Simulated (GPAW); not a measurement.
# TmP (Fm-3m) in GPAW: single point with PBE

Aim: the single point of TmP with PBE.

Program: GPAW 26.7.0. These are calculated values, not measurements. Logs are shortened: lines on timing, memory, paths and dates and some standing lists are left out, and cuts for length are marked. The log counts tension as positive stress, the text compression.

### Step 1. The crystal as given

Symmetry: Fm-3m, No. 225, cubic system. Conventional cell: a = 5.576 Å, b = 5.576 Å, c = 5.576 Å, α = 90.00°, β = 90.00°, γ = 90.00°. Tm (site symmetry m-3m) is surrounded by 6 P at 2.79 Å. Around P (site symmetry m-3m) lie 6 Tm at 2.79 Å.

The cell comes from a database or a generator and needn't be the stable form of this composition.

### Step 2. Single point, PBE, collinear spin, ferromagnetic start

run.py

```python
from ase import Atoms
from ase.dft.bandgap import bandgap
from ase.io import write
from ase.units import GPa
from gpaw import GPAW, PW

atoms = Atoms(['Tm', 'P'],
              cell=[[0.0, 2.7878352202, 2.7878352202],
                    [2.7878352202, 0.0, 2.7878352202],
                    [2.7878352202, 2.7878352202, 0.0]],
              scaled_positions=[[0.0, 0.0, 0.0],
                                [0.5, 0.5, 0.5]],
              pbc=True)
atoms.set_initial_magnetic_moments([3.5, 0.0])

calc = GPAW(mode=PW(800),
            xc='PBE',
            kpts={'size': (8, 8, 8), 'gamma': True},
            occupations={'name': 'fermi-dirac', 'width': 0.05},
            nbands=28,
            convergence={'density': 1e-05, 'energy': 1e-05},
            maxiter=150,
            txt='gpaw.txt')
atoms.calc = calc
energy = atoms.get_potential_energy()
forces = atoms.get_forces()
stress = atoms.get_stress()
calc.write('gs.gpw')
write('result.traj', atoms)
print(f'Energy: {energy:.6f} eV')
print('Forces (eV/A):')
print(forces.round(4))
print('Stress (GPa):', (stress / GPa).round(3))
print('Moments:', calc.get_magnetic_moments().round(3))
print('Fermi level:', round(calc.get_fermi_level(), 4), 'eV')
print(f'Gap: {bandgap(calc)[0]:.4f} eV, direct: {bandgap(calc, direct=True)[0]:.4f} eV')
```

Potentials or basis: GPAW PAW data sets (gpaw-data 1.2.1), pw.

Command:

```bash
$ OMP_NUM_THREADS=1 python run.py
```

gpaw.txt:

```text
__  _  _
 | _ |_)|_||  |
 |__||  | ||/\| - 26.7.0

Input parameters:
  mode=PW(ecut=800.0),
  convergence={'density': 1e-05, 'energy': 1e-05},
  kpts=MonkhorstPack(size=(8, 8, 8), gamma=True),
  maxiter=150,
  nbands=28,
  occupations=Occupations(name='fermi-dirac', width=0.05),
  xc=XC(name='PBE')

Diagonalizing LCAO Hamiltonian
Converting LCAO to pw mode

                P

       Tm

Atoms  # Å, Bohr magnetons
|   | symbol |        x |        y |        z |    initial magnetic moments |
|---|--------|----------|----------|----------|-----------------------------|
| 0 |     Tm | 0.000000 | 0.000000 | 0.000000 | ( 0.0000,  0.0000,  3.5000) |
| 1 |      P | 2.787835 | 2.787835 | 2.787835 | ( 0.0000,  0.0000,  0.0000) |

Unit cell  # Å
| periodic |        x |        y |        z |  lengths |    angles |
|----------|----------|----------|----------|----------|-----------|
|      yes | 0.000000 | 2.787835 | 2.787835 | 3.942594 | 60.000000 |
|      yes | 2.787835 | 0.000000 | 2.787835 | 3.942594 | 60.000000 |
|      yes | 2.787835 | 2.787835 | 0.000000 | 3.942594 | 60.000000 |

Number of symmetries: 48
Symmetry operations  # r_c * U_cc + t_c -> r_c
|    | kind |            matrix            |
|----|------|------------------------------|
|  0 |  σ   |  1, 0, 0,  1, 0,-1,  1,-1, 0 |
|  1 |  C2  |  1, 0, 0,  1,-1, 0,  1, 0,-1 |
|  2 |  E   |  1, 0, 0,  0, 1, 0,  0, 0, 1 |
|  3 |  σ   |  1, 0, 0,  0, 0, 1,  0, 1, 0 |
|  4 |  C4  |  1, 0,-1,  1, 0, 0,  1,-1, 0 |
|  5 |  S6  |  1, 0,-1,  1,-1, 0,  1, 0, 0 |
|  6 |  σ   |  1, 0,-1,  0, 1,-1,  0, 0,-1 |
|  7 |  C3  |  1, 0,-1,  0, 0,-1,  0, 1,-1 |
|  8 |  S6  |  1,-1, 0,  1, 0, 0,  1, 0,-1 |
|  9 |  C4  |  1,-1, 0,  1, 0,-1,  1, 0, 0 |
| 10 |  C3  |  1,-1, 0,  0,-1, 1,  0,-1, 0 |
| 11 |  σ   |  1,-1, 0,  0,-1, 0,  0,-1, 1 |
| 12 |  σ   |  0, 1, 0,  1, 0, 0,  0, 0, 1 |
| 13 |  C4  |  0, 1, 0,  0, 1,-1, -1, 1, 0 |
| 14 |  C3  |  0, 1, 0,  0, 0, 1,  1, 0, 0 |
| 15 |  S6  |  0, 1, 0, -1, 1, 0,  0, 1,-1 |
| 16 |  C2  |  0, 1,-1,  1, 0,-1,  0, 0,-1 |
| 17 |  σ   |  0, 1,-1,  0, 1, 0, -1, 1, 0 |
| 18 |  S4  |  0, 1,-1,  0, 0,-1,  1, 0,-1 |
| 19 |  C4  |  0, 1,-1, -1, 1, 0,  0, 1, 0 |
| 20 |  C3  |  0, 0, 1,  1, 0, 0,  0, 1, 0 |
| 21 |  σ   |  0, 0, 1,  0, 1, 0,  1, 0, 0 |
| 22 |  S6  |  0, 0, 1,  0,-1, 1, -1, 0, 1 |
| 23 |  C4  |  0, 0, 1, -1, 0, 1,  0,-1, 1 |
| 24 |  S4  |  0, 0,-1,  1, 0,-1,  0, 1,-1 |
| 25 |  C3  |  0, 0,-1,  0, 1,-1,  1, 0,-1 |
| 26 |  C2  |  0, 0,-1,  0,-1, 0, -1, 0, 0 |
| 27 |  S6  |  0, 0,-1, -1, 0, 0,  0,-1, 0 |
| 28 |  S4  |  0,-1, 1,  1,-1, 0,  0,-1, 0 |
| 29 |  C4  |  0,-1, 1,  0, 0, 1, -1, 0, 1 |
| 30 |  C2  |  0,-1, 1,  0,-1, 0,  1,-1, 0 |
| 31 |  σ   |  0,-1, 1, -1, 0, 1,  0, 0, 1 |
| 32 |  C3  |  0,-1, 0,  1,-1, 0,  0,-1, 1 |
| 33 |  S6  |  0,-1, 0,  0, 0,-1, -1, 0, 0 |
| 34 |  S4  |  0,-1, 0,  0,-1, 1,  1,-1, 0 |
| 35 |  C2  |  0,-1, 0, -1, 0, 0,  0, 0,-1 |
| 36 |  C2  | -1, 1, 0,  0, 1, 0,  0, 1,-1 |
| 37 |  S6  | -1, 1, 0,  0, 1,-1,  0, 1, 0 |
| 38 |  S4  | -1, 1, 0, -1, 0, 1, -1, 0, 0 |
| 39 |  C3  | -1, 1, 0, -1, 0, 0, -1, 0, 1 |
| 40 |  S6  | -1, 0, 1,  0, 0, 1,  0,-1, 1 |
| 41 |  C2  | -1, 0, 1,  0,-1, 1,  0, 0, 1 |
| 42 |  C3  | -1, 0, 1, -1, 1, 0, -1, 0, 0 |
| 43 |  S4  | -1, 0, 1, -1, 0, 0, -1, 1, 0 |
| 44 |  C2  | -1, 0, 0,  0, 0,-1,  0,-1, 0 |
| 45 |  i   | -1, 0, 0,  0,-1, 0,  0, 0,-1 |
| 46 |  σ   | -1, 0, 0, -1, 1, 0, -1, 0, 1 |
| 47 |  C2  | -1, 0, 0, -1, 0, 1, -1, 1, 0 |

BZ-sampling:
  Number of BZ points: 512
  Number of IBZ points: 29

  Monkhorst-Pack size: [8, 8, 8]
  Monkhorst-Pack shift: [0.0625, 0.0625, 0.0625]

K-points  # in reciprocal-cell coordinates
|     |                                coordinates |     weight |
|-----|--------------------------------------------|------------|
|   0 | (  0.00000000,   0.00000000,   0.00000000) | 0.00195312 |
|   1 | (  0.12500000,   0.12500000,   0.00000000) | 0.01171875 |
|   2 | (  0.12500000,   0.12500000,   0.12500000) | 0.01562500 |
|   3 | (  0.25000000,   0.12500000,   0.12500000) | 0.02343750 |
|   4 | (  0.25000000,   0.25000000,   0.00000000) | 0.01171875 |
|   5 | (  0.25000000,   0.25000000,   0.12500000) | 0.04687500 |
|   6 | (  0.25000000,   0.25000000,   0.25000000) | 0.01562500 |
|   7 | (  0.37500000,   0.25000000,  -0.37500000) | 0.04687500 |
|   8 | (  0.37500000,   0.25000000,   0.12500000) | 0.04687500 |
|   9 | (  0.37500000,   0.25000000,   0.25000000) | 0.04687500 |
| ... |                                            |            |
|  28 | (  0.50000000,   0.50000000,   0.50000000) | 0.00781250 |

Plane wave coefficients: 2252
Cutoff: 800.0 eV

Spin-components: 2 (collinear spins)
Bands:           28
Projectors:      13
Spin-degeneracy: 1
Datatype:        complex128

Parallelization:
  kpt:    1
  domain: 1
  band:   1

Density:
  Valence electrons: 28.0
  Components: 2
  Grid points: [27 27 27]
  Charge: 0.0  # |e|

Potential:
  Grid points: [27 27 27]

species:
  Tm:
    name:    Thulium
    Z:       69.0
    valence: 23
    core:    46
    charge:  0.0  # [|e|]
    compensation charges:
      type: gauss
      rc: 0.35  # [Å]
      lmax: 2
    cutoffs:
      filter: 1.17  # [Å]
      core: 1.68  # [Å]
    projectors
    | kind |    occ | energy [eV] | rcut [Å] |
    |------|--------|-------------|----------|
    |   5s |  2.000 |     -53.378 |    1.164 |
    |   6s |  2.000 |      -3.876 |    1.164 |
    |   5p |  6.000 |     -26.904 |    1.164 |
    |   6p |  0.000 |      -1.121 |    1.164 |
    |   5d |  0.000 |      -0.790 |    1.164 |
    |   4f | 13.000 |      -3.087 |    1.164 |
    |    d |        |      26.422 |    1.164 |
    |    f |        |      24.124 |    1.164 |

    Using partial waves for Tm as LCAO basis

  P:
    name:    Phosphorus
    Z:       15.0
    valence: 5
    core:    10
    charge:  0.0  # [|e|]
    compensation charges:
      type: gauss
      rc: 0.30  # [Å]
      lmax: 2
    cutoffs:
      filter: 1.69  # [Å]
      core: 1.81  # [Å]
    projectors
    | kind |    occ | energy [eV] | rcut [Å] |
    |------|--------|-------------|----------|
    |   3s |  2.000 |     -13.968 |    0.953 |
    |   3p |  3.000 |      -5.506 |    0.953 |
    |    s |        |      13.244 |    0.953 |
    |    p |        |      21.705 |    0.953 |
    |    d |        |       0.000 |    0.953 |

    Using partial waves for P as LCAO basis

Reference energy: -378491.108306  # eV

eigensolver:
  PPCG
  Converge bands: occupied
  niter=2

density mixing:
  MSR1-Mixer
  Pratt-step length: 0.05
  Maximum mixing coefficient: 0.75
  Old densities: 10
  SVD Regularization: 0.005
  Good broyden scale: 1.0
  Trust region scale: 1.0
  Backstep threshold: 4.0
  History deletion threshold: 6.0
  Fourier metric: weight=20.0, sigma=0.015

occupation numbers:
  Fermi-Dirac:
    width: 0.0500  # eV

poisson solver:
  ecut: 6400.0  # eV

xc functional:
  name: PBE with 2 nearest neighbor stencil

convergence criteria:
- Maximum integral of absolute [dens]ity change: 1e-05 electrons / valence electron
- Maximum [total energy] change in last 3 cyles: 1e-05 eV / valence electron
- Maximum integral of absolute [eigenst]ate change: 4e-08 eV^2 / valence electron
maximum number of iterations: 150

SCF iterations
|iter     | |      energy | eigst |  dens |  magmom |
|---------|-|-------------|-------|-------|---------|
|iter:   1| |  -63.626365 | +0.44 |       |  +3.0871|
|iter:   2| |  -47.933330 | -1.47 | -0.48 |  +2.9696|
|iter:   3| | -140.846398 | +0.54 | -0.52 |  +1.4001|
|iter:   4| |  -13.968706 | +1.14 | -0.05 |  +1.4259|
|iter:   5| |  -14.396164 | -0.46 | -0.78 |  +0.5599|
|iter:   6| |  -11.311918 | -0.55 | -0.68 |  +0.9488|
|iter:   7| |   -9.853171 | -1.21 | -0.89 |  +0.5076|
|iter:   8| |  -10.773195 | -1.26 | -1.00 |  +1.0159|
|iter:   9| |  -10.024961 | -1.23 | -0.91 |  +0.7146|
|iter:  10| |   -9.897473 | -1.40 | -0.97 |  +1.4190|
|iter:  11| |   -9.509562 | -1.92 | -1.04 |  +1.0882|
|iter:  12| |   -9.531352 | -2.27 | -1.26 |  +1.4818|
|iter:  13| |   -9.466441 | -2.77 | -1.52 |  +1.4992|
|iter:  14| |   -9.465991 | -3.96 | -1.93 |  +1.5949|
|iter:  15| |   -9.465802 | -5.59 | -2.92 |  +1.5857|
|iter:  16| |   -9.465920c| -6.45 | -3.20 |  +1.5949|
|iter:  17| |   -9.465859c| -7.27 | -3.57 |  +1.5978|
|iter:  18| |   -9.465848c| -8.05c| -4.36 |  +1.5984|
|iter:  19| |   -9.465855c| -8.45c| -4.28 |  +1.5985|
|iter:  20| |   -9.465860c| -7.58c| -4.78 |  +1.5984|
|iter:  21| |   -9.465860c| -9.15c| -5.45c|  +1.5984|

Converged in 21 steps
Energy contributions relative to reference atoms: (reference = -378491.108306)

Energy contributions:
  Kinetic:         -58.212213
  Coulomb:          52.847162
  Zero:              0.874945
  External:          0.000000
  Xc:               -4.914759
  Entropy:          -0.121989
  Spinorbit:         0.000000
  ----------------------------
  Free energy:      -9.526855
  Extrapolated:     -9.465860

dipole moment: (-26.672083, -26.672083, -26.672083)  # |e|*Ang

Total magnetic moment: (0.000000, 0.000000, 1.598439)

Local magnetic moments
|        x |        y |        z |
|----------|----------|----------|
| 0.000000 | 0.000000 | 1.494413 |  # Tm   0
| 0.000000 | 0.000000 | 0.030579 |  # P    1

Fermi level: 7.428
Eigenvalues  # (at kpt = [0.000, 0.000, 0.000])
| band index |      eig [eV] | occ [0-1] |      eig [eV] | occ [0-1] |
|------------|---------------|-----------|---------------|-----------|
|          0 |       -42.255 |     1.000 |       -41.612 |     1.000 |
|        ... |               |           |               |           |
|          4 |        -2.882 |     1.000 |        -2.804 |     1.000 |
|          5 |         5.865 |     1.000 |         6.866 |     1.000 |
|          6 |         5.865 |     1.000 |         6.866 |     1.000 |
|          7 |         5.865 |     1.000 |         6.866 |     1.000 |
|          8 |         6.185 |     1.000 |         7.263 |     0.965 |
|          9 |         6.198 |     1.000 |         7.365 |     0.781 |
[... 8 lines left out ...]
|         18 |        11.035 |     0.000 |        11.179 |     0.000 |
|         19 |        11.035 |     0.000 |        11.179 |     0.000 |
|        ... |               |           |               |           |
|         27 |        25.056 |     0.000 |        25.197 |     0.000 |

No gap
No difference between direct/indirect transitions

Forces  # eV/Ang
|       x |        y |        z |
|---------|----------|----------|
| 0.00000 | -0.00000 | -0.00000 |  # Tm   0
| 0.00000 | -0.00000 | -0.00000 |  # P    1

Stress tensor  # eV/Ang^3
|         x |         y |         z |
|-----------|-----------|-----------|
| -0.018417 |  0.000000 | -0.000000 |
|  0.000000 | -0.018417 |  0.000000 |
| -0.000000 |  0.000000 | -0.018417 |

# Writing to gs.gpw (mode='')
```

It took 3 min on 1 thread of Intel Xeon Platinum 8375C at 2.90GHz (Ice Lake), shared host; peak memory 0.26 GiB.

What came out:

```yaml
Free_energy: -9.5269 eV
Pressure: 3.0 GPa
Band_gap_on_the_k_mesh: none (metal or under the smearing width)
Net_moment: 1.60 μB per cell
Site_moments: Tm +1.49; P +0.03 μB
```

Caveat: one-centre terms of the f shell are cut off; the magnetic or orbital state may not be the lowest; spin-orbit coupling is left out, which moves the levels of the heavy elements; without U or exact exchange the f levels are misplaced, which can close gaps and shift moments and volumes. The state reached can hang on the start; a lower one may exist.
